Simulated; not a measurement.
# SbAs: relaxation of cell and atoms with PBE

SbAs:

```
CELL_PARAMETERS angstrom
2.03271 1.17359 3.71659
-2.03271 1.17359 3.71659
0.00000 -2.34718 3.71659
ATOMIC_POSITIONS crystal
Sb 0.77090 0.77090 0.77090
As 0.22910 0.22910 0.22910
```

The cell is a database's computed one.

- Program: an electronic-structure code
- Task: relaxation of cell and atoms
- Functional: PBE
- Potentials or basis: built-in PAW
- Cutoff: 420 eV (not typed: the program's choice for these potentials)
- k mesh: 8 × 8 × 8
- Occupations: fermi-dirac, width 0.05 eV
- Spin: no spin polarisation
- Target pressure: 30 GPa
- Target pressure (GPa): 30

| Quantity | Value |
| --- | --- |
| Relaxed volume | 19.30 Å³/atom |
| Relaxed cell | a = 3.905 Å, b = 3.905 Å, c = 3.905 Å, α = 56.40°, β = 56.40°, γ = 56.40° |
| Space group after relaxing (to 0.05 Å) | R-3m (No. 166) |
| Energy change on relaxing (the enthalpy is what falls) | +495.3 meV/atom |
| Ionic steps | 9 |
| Pressure after relaxing | 30.0 GPa |
| Band gap on the k mesh | none (metal or under the smearing width) |

Step by step:
| step | energy change (eV) | largest force (eV/Å) | volume (Å³) |
| --- | --- | --- | --- |
| 1 | 0.0000 | 0.1620 | 53.20 |
| 2 | 0.2434 | 0.7816 | 45.85 |
| 3 | 0.7576 | 0.8238 | 40.44 |
| 4 | 0.9454 | 0.0026 | 38.96 |
| 5 | 1.0749 | 0.0307 | 38.17 |
| 6 | 0.9756 | 0.0004 | 38.67 |
| 7 | 0.9909 | 0.0003 | 38.59 |
| 8 | 0.9881 | 0.0001 | 38.60 |
| 9 | 0.9907 | 0.0001 | 38.60 |

Final structure:
```
CELL_PARAMETERS angstrom
1.84541 1.06545 3.27226
-1.84541 1.06545 3.27226
0.00000 -2.13089 3.27226
ATOMIC_POSITIONS crystal
Sb 0.75000 0.75000 0.75000
As 0.25000 0.25000 0.25000
```

Levels at points of the mesh, in eV from the Fermi level:
```
              k point  band 13  band 14  band 15  band 16  band 17  band 18
   (0.00, 0.00, 0.00)    -3.34    -1.97    -1.97     4.22     4.42     4.42
  (0.00, 0.00, -0.50)    -2.04    -1.49    -1.31    -0.53    -0.08     1.14
 (0.00, -0.50, -0.50)    -7.82    -5.66    -4.79     1.24     7.11     7.27
(-0.50, -0.50, -0.50)    -1.12    -1.12     0.00     0.00     0.70     2.20
```

Run time: 29 s on 2 threads of Arm Neoverse V2, on a shared host, peak memory 0.4 GiB.

Caveat: the volume moved by over 15 %; the plane-wave basis is chosen anew once the cell has moved, so the energies of steps on either side of that aren't comparable. The run has no spin-orbit coupling, so splittings on Sb are missing.
